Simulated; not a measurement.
**BN: from supercell energies to defect levels (Fe on the B site)**

These are results of an electronic-structure code, DFT PBE+D3(BJ), scalar-relativistic, plane waves, PAW, not measurements. Settings: 420 eV cutoff, 2×2×2 k-mesh, shifted by half a step, Gaussian smearing of 0.01 eV, collinear spin.

Host crystal, relaxed:

```yaml
crystal:
  lattice:
    - [0.00000, 3.33948, 2.16883]
    - [1.25384, 0.00000, 2.16883]
    - [1.25384, 3.33948, 0.00000]
  atoms:
    - { symbol: B, position: [0.00011, 0.00011, 0.99989] }
    - { symbol: N, position: [0.66659, 0.66659, 0.33341] }
```

The Fe on the B site was set at (0.000, 0.000, 0.000) of the host cell, in a supercell of 24 sites (218 Å³), relaxed at fixed cell in each charge q, from a start with the atoms near it displaced at random. In charges +1, 0, -1 some atom moved by up to 1.2 Å, so the relaxed defect can differ in kind from the start: near the site, 3 N at 1.45 Å became 2 N at 1.77 Å, 1 N at 1.79 Å, 1 N at 2.22 Å, 1 B at 2.56 Å, 1 B at 2.58 Å, 1 B at 2.69 Å (charge +1); 1 N at 1.79 Å, 2 N at 1.81 Å, 1 N at 2.28 Å, 2 B at 2.53 Å, 2 B at 2.68 Å (charge 0); 1 N at 1.89 Å, 2 N at 1.90 Å, 1 N at 2.22 Å, 1 B at 2.50 Å, 1 B at 2.51 Å, 1 B at 2.70 Å, 1 B at 2.71 Å (charge -1). The host's Kohn–Sham gap is 3.54 eV and its static dielectric constant 5.4 (mean). For each charge: the supercell's free energy over the neutral one with q electrons exchanged at the valence band top, F(q) − F(0) + qE_v; the image-charge term; and the term that aligns the potential far from the defect with the host's.

| q | F(q) − F(0) + qE_v (eV) | image charge (eV) | alignment (eV) |
| --- | --- | --- | --- |
| +1 | -1.976 | 0.686 | 0.357 |
| 0 | 0.000 | 0.000 | 0.000 |
| -1 | 3.135 | 0.686 | -0.822 |

Q: Add the terms and find the levels between neighbouring charges, ε(q/q′) = [A(q′) − A(q)]/(q − q′), with and without the two corrections.

A: A(q): -0.933 eV for +1, 0.000 eV for 0, 2.999 eV for -1.
```csv
level,corrected (eV over E_v),uncorrected (eV)
(+1/0),0.93,1.98
(0/-1),3.00,3.13
```

As a check, a point charge in a simple cubic cell of this volume has q²αe²/(2εL) = 0.634 q² eV (e² = 14.40 eV Å, α = 2.837, L = 6.02 Å); the shape of the real cell and the anisotropy of ε can change it somewhat. The term grows as q², so it pushes donor levels down and acceptor levels up. The program doubts the alignment for q = +1, so levels beside it are uncertain by about that term.

Q: Which of these charges is lowest with the Fermi level at the valence band top, at mid-gap and at the conduction band bottom?

A: The line A(q) + qE_F that lies lowest gives the charge: +1 at E_F = 0.00 eV, 0 at E_F = 1.77 eV, -1 at E_F = 3.54 eV. Charges beyond those computed could lie lower near the band edges.

Q: The neutral defect forms at 5.84 eV with atoms taken from and returned to the elements. What are the formation energies at those three Fermi levels, and what share of sites would hold the defect at 1200 K with E_F at mid-gap, if the host still stood at that temperature?

A: E_f = E_f(0) + A(q) + qE_F = 4.91, 5.84, 5.30 eV. In the dilute limit the share is exp(−E_f/k_BT) = exp(−5.845/0.1034) = 2.8×10⁻²⁵, leaving out degeneracy and vibrational entropy. Both elements stand at their elemental potentials, a limit that the host or competing compounds often put out of reach. The small cell and the narrow Kohn–Sham gap leave errors of tenths of an eV or more, which change the share by orders of magnitude.

This form isn't the usual stable structure of the compound.

Wall-clock times with 24 atoms in the input, where recorded: PBE+D3(BJ) single point, 1.3 s on 4 threads of Arm Neoverse V2; PBE+D3(BJ) relaxation (3 runs), 96 s to 3.9 min each on 4 threads of Arm Neoverse V1. Launch command: `dft run input.yaml --threads 4 --pin off --max-ram 10240MiB --backend cpu --events-out ev --progress --plain --runs-dir out`. This isn't a like-for-like benchmark. The machines were shared with other jobs. The program was a development build.
